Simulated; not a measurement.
## Fixed-spin-moment curve of FeNi (P4/mmm)

```
Fe Ni
1.0
     2.53300    0.00000    0.00000
     0.00000    2.53300    0.00000
     0.00000    0.00000    3.58200
Fe Ni
1 1
Direct
  0.00000 0.00000 0.00000
  0.50000 0.50000 0.50000
```

The geometry is a structure as deposited in COD, held fixed and not relaxed.

Functional, mesh and filling: LDA, 15×15×11 k mesh, Fermi–Dirac smearing of 0.08 eV. PAW means the program on its default frozen-core files; LAPW is all-electron LAPW. Site moments are integrated in spheres about the atoms, whose radii differ between the methods. Start moments of the first PAW run (μB): Fe1 3, Ni2 1.5.

Each run fixes M = N↑ − N↓ with two Fermi levels; the holding field B = (E_F↑ − E_F↓)/2μB is the slope of the free energy against M over μB. Energies count from each method's free run. The held moment starts on the atoms that carry the free run's moments.

The free PAW run: Site moments (μB): Fe1 2.60, Ni2 0.67. Cell moment 3.23 μB.

```csv
M (μB/cell),ΔF PAW (meV/cell),ΔF LAPW (meV/cell),"B, PAW (T)","largest site moment, PAW (μB)","pressure, PAW (GPa)"
0.00,+472.2,–,–,0.00,-32.1
0.81,+411.4,+410.8,-2267,0.96,-30.3
1.62,+279.6,–,-3279,1.58,-27.6
2.26,+149.0,+148.5,-3660,1.99,-25.1
2.75,+51.2,+50.9,?,2.30,?
3.56,+42.6,–,+4501,2.76,-16.6
3.88,+169.2,+169.4,+9162,2.90,-13.3
4.37,+545.5,+545.8,+17009,3.13,-7.2
```

What belongs in the row "2.75", column "B, PAW (T)"?

-2983.

What belongs in the row "2.75", column "pressure, PAW (GPa)"?

-22.7.

Against an unpolarised PAW run, spin polarisation gains 236.1 meV per atom; the pressure goes from -32.1 to -19.3 GPa, the usual magnetovolume effect: the magnetic state wants the larger volume.

Fit ΔF = E₀ + a₂M² + a₄M⁴ to the PAW points up to M = 3.88 μB, leaving out M = 3.56. What does the fit give, and how well does it predict the point left out?

E₀ = +473.3 meV, a₂ = -88.49 meV/μB², a₄ = +4.529 meV/μB⁴, with a worst miss of 11.9 meV. At M = 3.56 it gives +79.2 meV against the computed +42.6. Since a₂ < 0 the minimum lies at M₀ = √(−a₂/2a₄) = 3.13 μB, against 3.23 μB from the free run.

Check μB·B = dF/dM between M = 2.26 and 2.75 μB with the PAW numbers.

ΔF/ΔM = -97.9 meV / 0.49 = -199.7 meV per μB, which is -3450 T with μB = 0.05788 meV/T. The mean of the two holding fields is -3322 T. The slope equals the mean of B over the step, so the two agree where B(M) is nearly straight between its ends, and here they lie within a tenth of each other.

Separate runs put a uniform field on the spins (g = 2):

```json
{"field (T)": "500", "M PAW (μB/cell)": "3.271", "M LAPW (μB/cell)": "3.270"}
{"field (T)": "1000", "M PAW (μB/cell)": "3.305", "M LAPW (μB/cell)": "3.304"}
```

The rows needn't lie on one branch: at M = 0 the run is unmagnetised, so slopes across such rows needn't follow B.

The PAW files were made with PBE; the program remakes their cores once for the run's functional and then keeps them frozen. This cell lies far from its zero-pressure volume, so the numbers describe the cell as given rather than the relaxed compound. The runs typed with the search for lower states off end where their start leads. None of this fixes the real material's magnetic order: only patterns that fit the cell were computed, at zero temperature, with a functional that can overstate moments.

Cost: 20 timed runs behind this (inputs of 2 atoms) took 7.6 s to 2.7 min of wall time each (median 25 s), on one thread of Arm Neoverse V1. Launch command: `dft run input.yaml --threads 1 --pin off --max-ram 3072MiB --backend cpu --events-out ev --progress --plain --runs-dir out`. The hosts were shared, so the times are rough. The program was a development build.
